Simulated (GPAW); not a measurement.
Runs of GPAW 26.7.0 on AlAs. The structure is cubic, space group F-43m (No. 216). The conventional cell has a = 5.661 Å, b = 5.661 Å, c = 5.661 Å, α = 90.00°, β = 90.00°, γ = 90.00°. As (site symmetry -43m) is surrounded by 4 Al at 2.45 Å. Around Al (site symmetry -43m) lie 4 As at 2.45 Å. 

| task | level | potentials or basis | spin | cell | k mesh | cutoff (eV) | smearing | eigensolver | maxiter | response ecut | frequency | extrapolate | mesh quality | gap on the mesh (eV) | pressure (GPa) | V0 of scaled cells (Å³/atom) | B0 (GPa) |
| --- | --- | --- | --- | --- | --- | --- | --- | --- | --- | --- | --- | --- | --- | --- | --- | --- | --- |
| equation of state | OLYP | PAW data sets generated in the run's folder for this functional, pw | off | as given | 8 × 8 × 8 | 600 | fermi-dirac 0.05 eV | davidson | 150 | - | - | - | not flagged | - | - | 23.85 | 64 |
| band structure | PBEsol | PAW data sets generated in the run's folder for this functional, pw | SOC, no magnetisation | as given | 8 × 8 × 8 | 600 | fermi-dirac 0.05 eV | - | 150 | - | - | - | not flagged | 1.22 | 0.9 | - | - |
| single point | PBEsol | PAW data sets generated in the run's folder for this functional, pw | off | as given | 7 × 7 × 7 | 500 | fermi-dirac 0.05 eV | - | 80 | - | - | - | not flagged | 1.43 | 0.9 | - | - |
| single point | PBE | GPAW PAW data sets (gpaw-data 1.2.1), pw | off | volume scaled by 1.04 | 7 × 7 × 7 | 500 | fermi-dirac 0.05 eV | - | 80 | - | - | - | not flagged | 1.60 | (b) | - | - |
| band structure | mBEEF | GPAW PAW data sets (gpaw-data 1.2.1), pw | SOC, no magnetisation | as given | 8 × 8 × 8 | 600 | fermi-dirac 0.05 eV | - | 150 | - | - | - | not flagged | (a) | 0.7 | - | - |
| equation of state | revPBE+D3(BJ) | the program's PAW data sets (release 1.2.1) made for this functional, pw | off | as given | 8 × 8 × 8 | 600 | fermi-dirac 0.05 eV | - | 150 | - | - | - | not flagged | - | - | 22.47 | 76 |
| equation of state | PBEsol+D3 | PAW data sets generated in the run's folder for this functional, pw | off | as given | 8 × 8 × 8 | 600 | fermi-dirac 0.05 eV | - | 150 | - | - | - | not flagged | - | - | 22.59 | 75 |
| equation of state | BLYP+D3(BJ) | PAW data sets generated in the run's folder for this functional, pw | off | as given | 8 × 8 × 8 | 600 | fermi-dirac 0.05 eV | davidson | 150 | - | - | - | not flagged | - | - | 22.48 | 75 |

Problem. Fill in the values left out.

Solution. (a) 1.91; (b) 0.0.

Caveats: spin-orbit coupling was added after a scalar SCF, so levels and gaps hold it while energy, forces, pressure and moments don't (some runs); this program's spin-orbit splittings come out too wide for heavy elements (some runs); the cutoff is short for stress and forces, so pressures can be off by a GPa or more (some runs); an odd mesh through Γ misses points on the zone boundary, where band edges often lie (some runs); the PAW data sets were made with another functional, which shifts forces and pressure a little (some runs).

A k mesh can miss the band edges, and rows without SOC leave out spin-orbit coupling on As.

Time and hardware: 8 timed runs behind this (inputs of 2 atoms) needed 7.3 s to 2.3 min of wall time each (median 68 s), on one thread of Arm Neoverse V1. Of these: PBE single point, 7.3 s; PBEsol single point, 9.4 s; BLYP+D3(BJ) equation of state, 65 s; OLYP equation of state, 71 s; PBEsol+D3 equation of state, 76 s; mBEEF band structure, 2.3 min. This isn't a like-for-like benchmark. The hosts were shared with other jobs, which can slow a run.
